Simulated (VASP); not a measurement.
Input of a VASP 6.6.1 run:

File INCAR:

```
  PREC = Accurate
  ENCUT = 600
  EDIFF = 1E-7
  ISMEAR = -1
  SIGMA = 0.05
  LREAL = False
  LASPH = True
  NELM = 80
  ALGO = Normal
  ISIF = 3
  LWAVE = False
  LCHARG = False
  GGA = PS
  IBRION = 2
  NSW = 60
  EDIFFG = -0.02
  PSTRESS = 200
```

File KPOINTS:

```
regular mesh
0
Gamma
  5 5 5
```

Contents of POSCAR:

```
PbAu2
1.0
    0.0000000000      3.9635000000      3.9635000000
    3.9635000000      0.0000000000      3.9635000000
    3.9635000000      3.9635000000      0.0000000000
Pb Au
2 4
Direct
    0.7500000000      0.7500000000      0.7500000000
    0.5000000000      0.5000000000      0.5000000000
    0.1250000000      0.6250000000      0.1250000000
    0.1250000000      0.1250000000      0.6250000000
    0.6250000000      0.1250000000      0.1250000000
    0.1250000000      0.1250000000      0.1250000000
```

Potentials or basis: VASP PAW PBE potentials, release 64 (Pb_d, Au).

Launch:

```console
$ cat potpaw_PBE.64/Pb_d/POTCAR potpaw_PBE.64/Au/POTCAR > POTCAR
$ mpirun -np 1 vasp_std > vasp.out
```

Question: Estimate the space group after relaxing (to 0.05 Å).

Answer: Fd-3m (No. 227).

Question: Estimate the band gap on the k mesh.

Answer: 0.27 eV, indirect (least direct gap 0.34 eV).

Question: What does it give for the relaxed cell?

Answer: a = 5.385 Å, b = 5.385 Å, c = 5.385 Å, α = 60.00°, β = 60.00°, γ = 60.00°.

Question: Estimate the relaxed volume.

Answer: 18.40 Å³/atom.

Final structure:
```
CELL_PARAMETERS angstrom
0.00000 3.80775 3.80775
3.80775 0.00000 3.80775
3.80775 3.80775 0.00000
ATOMIC_POSITIONS crystal
Pb 0.75000 0.75000 0.75000
Pb 0.50000 0.50000 0.50000
Au 0.12500 0.62500 0.12500
Au 0.12500 0.12500 0.62500
Au 0.62500 0.12500 0.12500
Au 0.12500 0.12500 0.12500
```

Caveat: the cell is relaxed towards a set pressure, so the enthalpy falls and the energy may rise; the PAW data sets were made with another functional, which shifts forces and pressure a little; spin-orbit coupling is left out, which as a rule narrows the gap of such compounds by several tenths of an eV; an odd mesh through Γ misses points on the zone boundary, where band edges often lie. PBEsol gaps usually lie below the measured ones, often by a third to a half.

The PBEsol cell relaxation behind this (6 atoms in its input) took 6 min of wall time on one MPI rank of Intel Xeon Platinum 8488C (Sapphire Rapids). The host was shared with other jobs, which can slow a run.
